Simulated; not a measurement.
## Defects and dopants in AlN

Calculated with a plane-wave PAW code (scalar-relativistic, PAW set soft_2), not measured. The host crystal, relaxed (Kohn–Sham gap 4.09 eV):

```yaml
crystal:
  lattice:
    - [3.11378, 0.00000, 0.00000]
    - [-1.55689, 2.69661, 0.00000]
    - [0.00000, 0.00000, 4.98365]
  atoms:
    - { symbol: Al, position: [0.66667, 0.33333, 0.49902] }
    - { symbol: Al, position: [0.33333, 0.66667, 0.99902] }
    - { symbol: N, position: [0.66667, 0.33333, 0.88098] }
    - { symbol: N, position: [0.33333, 0.66667, 0.38098] }
```

Atoms are relaxed in small periodic supercells at the host's cell. Formation energies are those of the neutral defect, with atoms from and to the elements' standard states and no corrections; they are left out where an element with a U changes, an open 4f shell is known to end too high at times, atoms moved far or the cell holds a carrier in a band. Distances are those to the atoms of the nearest element, out to 1.25 times the shortest (mean and range); atoms of other elements can lie among them. They are left out where the atom moved off its site or the cell is too small to hold the shell. Moments under 0.05 μB aren't shown.

| defect | method | host atoms | formation energy (eV) | moment on the added atom (μB) | nearest element, host → defect (Å) | notes |
| --- | --- | --- | --- | --- | --- | --- |
| Gd on an Al site | PBEsol | 36 | 1.85 | 6.69 | 4 N: 1.89 → 2.17 (2.16 to 2.21) | a b d |
| Lu on an Al site | PBEsol | 36 | 0.87 | – | 4 N: 1.89 → 2.10 (2.10 to 2.13) | b |
| Hf on an Al site | PBEsol | 36 | – | 0.06 | 4 N: 1.89 → 2.05 (2.03 to 2.10) | b f |
| Hg on an Al site | PBEsol | 36 | 7.29 | 0.09 | 4 N: 1.89 → 2.17 (2.17 to 2.19) | b e |
| Pb on an Al site | PBEsol | 36 | 6.91 | 0.09 | 4 N: 1.89 → 2.22 (2.20 to 2.27) | b |
| Bi on an Al site | PBEsol | 36 | 7.06 | – | 4 N: 1.89 → 2.26 (2.21 to 2.43) | b |
| N vacancy | PBEsol | 36 | ? | – | ? | c |
| Al vacancy | PBEsol | 36 | 9.61 | – | 4 N: 1.89 → 2.09 (2.09 to 2.11) | c |

Notes: a, Gd without a U keeps its half-filled shell, but its 4f levels lie too near the Fermi level; b, atoms kept the symmetry of the start, so a distorted state could lie lower; c, one start alone; d, open f or d shells may hold a state above the lowest; e, the neutral cell has a partly filled level in the gap; f, the neutral cell holds a carrier in a band of the host.

Task: Fill in the withheld row.

Result: formation energy (eV): 6.00; nearest element, host → defect (Å): 4 Al: 1.89 → 1.87 (1.85 to 1.90).

Among the PBEsol rows the formation energy rises in the order Lu on an Al site (0.87), Gd on an Al site (1.85), N vacancy (6.00), Pb on an Al site (6.91), Bi on an Al site (7.06), Hg on an Al site (7.29), Al vacancy (9.61).

Caveats: small cells.

Timing: 38 of the runs behind this took 0.61 to 96 s of wall time each (median 5.3 s), on 8 threads of various Arm Neoverse and Intel Xeon processors. Among them: PBEsol single point (6 runs, 36 atoms), 1.2 to 3.6 s each; PBEsol cell relaxation (6 runs, 4 atoms), 1.5 to 4.2 s each; PBEsol phonon run (5 runs), 3.7 to 10 s each; PBEsol relaxation (15 runs, 35 to 36 atoms), 12 to 96 s each. Launch command: `dft run input.yaml --threads 8 --pin off --max-ram 16384MiB --backend cpu --events-out ev --progress --plain --runs-dir out`. The times give a sense of scale, and aren't a controlled comparison. The machines were shared, and the program was a development build.
